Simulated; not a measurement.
Runs of the program on Te. It takes space group R-3m (No. 166, trigonal). The conventional cell has a = 4.612 Å, b = 4.612 Å, c = 5.073 Å, α = 90.00°, β = 90.00°, γ = 120.00°. Around Te (site symmetry -3m) lie 6 Te at 3.15 Å. This isn't the form of Te at room conditions, which is trigonal, of chains.

| level | cutoff (eV) | gap on the mesh (eV) | pressure (GPa) | relaxed volume (Å³/atom) |
| --- | --- | --- | --- | --- |
| r2SCAN | 500 | none | 0.0 | (a) |
| BLYP | 420 | none | 0.0 | 35.87 |
| RPBE | 420 | none | 0.0 | 33.80 |
| revPBE | 420 | none | 0.0 | 33.53 |

Alike in all rows: task relaxation of cell and atoms; potentials or basis built-in PAW; no spin polarisation; cell relaxed; k mesh 9 × 9 × 9; smearing fermi-dirac 0.05 eV.

Q: Fill in the values left out.

A: (a) 32.49.

Caveats: the plane-wave basis is chosen anew once the cell has moved, so the energies of steps on either side of that aren't comparable; the PAW data sets come from PBE, with cores solved anew for the run's functional, which leaves a small shift of forces and pressure; the volume moved by over 15 % (some runs).

A k mesh can miss the band edges, and the runs leave out spin-orbit coupling on Te.

A gap of «none» marks a metal or a gap under the smearing width.

Wall time of the runs: revPBE cell relaxation, 8.8 s; RPBE cell relaxation, 8.9 s; BLYP cell relaxation, 11 s; r2SCAN cell relaxation, 16 s. They ran on 2 threads of Arm Neoverse V1. The times give a sense of scale, and aren't a controlled comparison. The hosts were shared with other jobs. The program was a development build.
